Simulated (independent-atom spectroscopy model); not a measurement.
Simulated survey. Each area is atoms × Dirac-Hartree-Slater cross section × dipole angular factor (unpolarised light) × TPP-2M mean free path, with flat transmission and tabulated elemental binding energies, so there are no chemical shifts. The TPP-2M gap parameter is set to 0, which shortens the paths if the solid is an insulator. Listed are full shells bound by more than 14 eV, with kinetic energy above 150 eV and area above 1 % of the strongest (a doublet is listed only if both partners pass the cuts on binding and kinetic energy, and then whole if its stronger partner passes 1 %); Auger lines and the 2s levels of N, O and F are left out, and shallow levels are bands in real solids. Conditions: photon energy 1486.7 eV, 60° between source and analyser; density 9.109 g/cm³.

Question: Every element of the compound shows at least one peak. Which elements are present, and in what ratio?

| binding energy (eV) | relative intensity |
| --- | --- |
| 16.9 | 8.6 |
| 17.0 | 3.1 |
| 17.7 | 6.0 |
| 19.8 | 1.6 |
| 37.8 | 1.6 |
| 50.9 | 16.1 |
| 55.7 | 8.3 |
| 73.5 | 15.6 |
| 87.1 | 7.7 |
| 109.0 | 43.1 |
| 122.9 | 4.7 |
| 206.5 | 18.0 |
| 223.2 | 8.6 |
| 291.0 | 7.1 |
| 335.2 | 100.0 |
| 340.5 | 68.9 |
| 443.9 | 64.9 |
| 451.4 | 44.6 |
| 532.3 | 73.6 |
| 559.9 | 36.0 |
| 665.3 | 38.4 |
| 671.6 | 25.1 |
| 703.2 | 18.2 |
| 827.2 | 12.1 |
| 883.8 | 98.2 |
| 902.4 | 66.3 |
| 1187.0 | 27.0 |
| 1274.0 | 9.9 |

In this model the signal per atom, relative to the largest, is 0.661 for the peak at 443.9, 1.00 for the peak at 883.8, 0.509 for the peak at 335.2.

Answer: CeInPd₂. Assignments: 16.9 In 4d5/2, 17.0 Ce 5p3/2, 17.7 In 4d3/2, 19.8 Ce 5p1/2, 37.8 Ce 5s, 50.9 Pd 4p3/2, 55.7 Pd 4p1/2, 73.5 In 4p, 87.1 Pd 4s, 109.0 Ce 4d, 122.9 In 4s, 206.5 Ce 4p3/2, 223.2 Ce 4p1/2, 291.0 Ce 4s, 335.2 Pd 3d5/2, 340.5 Pd 3d3/2, 443.9 In 3d5/2, 451.4 In 3d3/2, 532.3 Pd 3p3/2, 559.9 Pd 3p1/2, 665.3 In 3p3/2, 671.6 Pd 3s, 703.2 In 3p1/2, 827.2 In 3s, 883.8 Ce 3d5/2, 902.4 Ce 3d3/2, 1187.0 Ce 3p3/2, 1274.0 Ce 3p1/2. Intensity over signal per atom gives In 64.9/0.661 ≈ 98, Ce 98.2/1.00 ≈ 98, Pd 100.0/0.509 ≈ 200, in the ratio 1 : 1 : 2.
